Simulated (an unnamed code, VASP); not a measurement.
## One calculation of HfS2, two programs

```
Hf S
1.0
     3.63966    0.00000    0.00000
    -1.81983    3.15204    0.00000
     0.00000    0.00000    6.05556
Hf S
1 2
Direct
  0.00000 0.00000 0.00000
  0.33333 0.66667 0.23605
  0.66667 0.33333 0.76395
```

The cell is a database's computed one.

Alike in both runs: task relaxation of cell and atoms; functional PBE; k mesh 8 × 8 × 5; occupations fermi-dirac, width 0.05 eV; no spin polarisation.

```csv
,VASP,unnamed code
version,VASP 6.6.1,unnamed code
potentials or method,"VASP PAW PBE potentials, release 54 (Hf_pv, S)",unnamed-code PAW
plane-wave cutoff (eV),600,420
valence electrons in the cell,22,38
```

The unnamed code gave:

```
relaxed volume (Å³/atom)                                     : 26.40
relaxed cell length with the largest relative difference (Å) : 6.856
energy change over the relaxation (meV/atom)                 : -8
```

Question: Estimate VASP's values.

Answer: Relaxed volume (Å³/atom): 25.62; relaxed cell length with the largest relative difference (Å): 6.681; energy change over the relaxation (meV/atom): -7.

The two sets of potentials don't hold the same shells in valence.

Caveats: this functional lacks dispersion, which binds the layers, so the pressure and a relaxed spacing across them are unreliable; the plane-wave basis is chosen anew once the cell has moved, so the energies of steps on either side of that aren't comparable (unnamed code). A k mesh can miss the band edges.

Run times:

- unnamed code: 88 s of wall time on 2 threads of an Intel Xeon at 2.5 GHz (Skylake/Cascade Lake), started by `dft run input.yaml --threads 2 --pin off --max-ram 5632MiB --backend cpu --events-out ev --progress --plain --runs-dir out`.

Each run was timed once on a host shared with other jobs, which can slow it. The unnamed code's time covers its whole relaxation, of 12 steps. The unnamed code was a development build.
